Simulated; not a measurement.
SrSeO₃ single point

Input file of the program:

```yaml
crystal:
  lattice:
    - [6.558848, 0.0, 0.0]
    - [0.0, 5.465441, 0.0]
    - [-1.331336, 0.0, 4.243356]
  atoms:
    - { symbol: Sr, position: [0.7016, 0.25, 0.3473] }
    - { symbol: Sr, position: [0.2984, 0.75, 0.6527] }
    - { symbol: Se, position: [0.1566, 0.25, 0.0639] }
    - { symbol: Se, position: [0.8434, 0.75, 0.9361] }
    - { symbol: O, position: [0.1081, 0.25, 0.6735] }
    - { symbol: O, position: [0.8919, 0.75, 0.3265] }
    - { symbol: O, position: [0.3287, 0.4855, 0.1743] }
    - { symbol: O, position: [0.6713, 0.9855, 0.8257] }
    - { symbol: O, position: [0.6713, 0.5145, 0.8257] }
    - { symbol: O, position: [0.3287, 0.0145, 0.1743] }
  symmetry: { tolerance: 0.0003 }
kpoints:
  mp_grid: { grid: [4, 5, 6], shift: [0, 0, 0] }
  band_path:
    path:
      - [0.0, 0.0, 0.0]
      - [0.0, -0.5, 0.0]
      - [-0.5, -0.5, 0.0]
      - [-0.5, 0.0, 0.0]
      - [0.0, 0.0, 0.0]
      - [-0.5, 0.0, 0.5]
      - [-0.5, -0.5, 0.5]
      - [0.0, -0.5, 0.0]
      - [0.0, -0.5, 0.5]
      - [0.0, 0.0, 0.5]
      - [0.0, 0.0, 0.0]
    npoints: 6
magnetization:
  spin_polarized: false
scf:
  occupations: { method: fermi_dirac }
  lower_state_search: "off"
  max_iter: 200
hamiltonian:
  pseudopotentials: { kind: paw }
  xc: pbe
basis:
  ecutwfc: 420
  fft_grid_basis: typed
output:
  forces: true
  stress: true
  eigenvalues: true
  bader: true
  populations: true
  elf: true
  write_potential: true
  volumetric_format: npy
  dos:
    e_range: [-12, 8]
    de: 0.05
    projected: { site_lists: { O: [O], Se: [Se], Sr: [Sr] } }
checkpoint:
  read: saved_state
```

The saved state is an earlier solution for the same cell, perhaps on another mesh. 

Output (shortened):

```
SCF iter   1: F=—  Δρ=5.71e-4  dr2=1.66e-4
SCF iter   2: F=—  Δρ=2.99e-4  dr2=5.08e-5
SCF iter   3: F=—  Δρ=1.06e-4  dr2=1.56e-5
SCF iter   4: F=—  Δρ=3.05e-5  dr2=6.97e-7
SCF iter   5: F=—  Δρ=1.04e-5  dr2=1.27e-7
SCF iter   6: F=-21435.0661 eV  Δρ=5.00e-6  dr2=3.44e-8
Free energy (F): -21435.0661 eV
Harris-Foulkes:  -21435.0661 eV  (|F-HF|=3.74e-9)
Internal energy: -21435.0661 eV  (E = F + TS)
E sigma→0 (E₀):  -21435.0661 eV
Fermi energy:    8.8707 eV
--- Per-component energies (eV) ---
  E_band       = -1031.1984
  E_kinetic    = 1784.8077
  E_local      = -9139.1724  (includes V_loc(G=0)·N_el)
  E_nonlocal   = -482.7973
  E_hartree    = 3885.5428
  E_xc         = -1000.4288
  E_vxc        = -1089.0561  (∫ρ·V_xc dr)
  E_paw        = -10170.9524  (= ΣΔE_a)
  E_vpaw       = 123.9216  (= ΣTr[D̂ρ^β])
  E_aug_tail   = 0.0140  (compensation charges beyond the density's cutoff)
  E_ewald      = -6312.0796
  E_smearing   =  0.0000  (= −TS)
--- Forces (eV/Å), atoms counted from 1 ---
  atom   1  Sr    -0.0810     0.0000    -0.0517
  atom   2  Sr     0.0810     0.0000     0.0517
  atom   3  Se    -1.3480     0.0000     0.9408
  atom   4  Se     1.3480     0.0000    -0.9408
  atom   5  O      0.1391     0.0000    -1.6064
  atom   6  O     -0.1391     0.0000     1.6064
  atom   7  O      0.6061     1.0774     0.3616
  atom   8  O     -0.6061     1.0774    -0.3616
  atom   9  O     -0.6061    -1.0774    -0.3616
  atom  10  O      0.6061    -1.0774     0.3616
--- Stress (GPa, compression-positive) ---
        4.7306       0.0000       0.8155
        0.0000       7.7569       0.0000
        0.8155       0.0000       8.3281
  P = ⅓ Tr σ = 6.9385 GPa (69.385 kbar)
--- Löwdin populations: 10 sites ---
  site symbol       q [e]
     0     Sr      8.3323
     1     Sr      8.3323
     2     Se     14.4478
     3     Se     14.4478
     4      O      6.9150
     5      O      6.9150
     6      O      6.9276
     7      O      6.9276
     8      O      6.9276
     9      O      6.9276
  spilling = 0.0102 (of n_electrons = 88.0000)
--- Bader charges: 10 sites ---
  site symbol  charge [e]  shift [e]
     0     Sr      1.6566     0.0000
     1     Sr      1.6566     0.0000
     2     Se      1.9733     0.0182
     3     Se      1.9733     0.0182
     4      O     -1.2105     0.0066
     5      O     -1.2105     0.0066
     6      O     -1.2097     0.0058
     7      O     -1.2097     0.0058
     8      O     -1.2097     0.0058
     9      O     -1.2097     0.0058
```

Total energies depend on the potentials used, so only differences within one code and one set of settings carry meaning.

Origin: a database entry at a rescaled volume. Caveats: atoms or cell far from equilibrium.

Cost: the run behind this (10 atoms in its input) took 2.1 min of wall time on one thread (processor not recorded). The program was a development build.
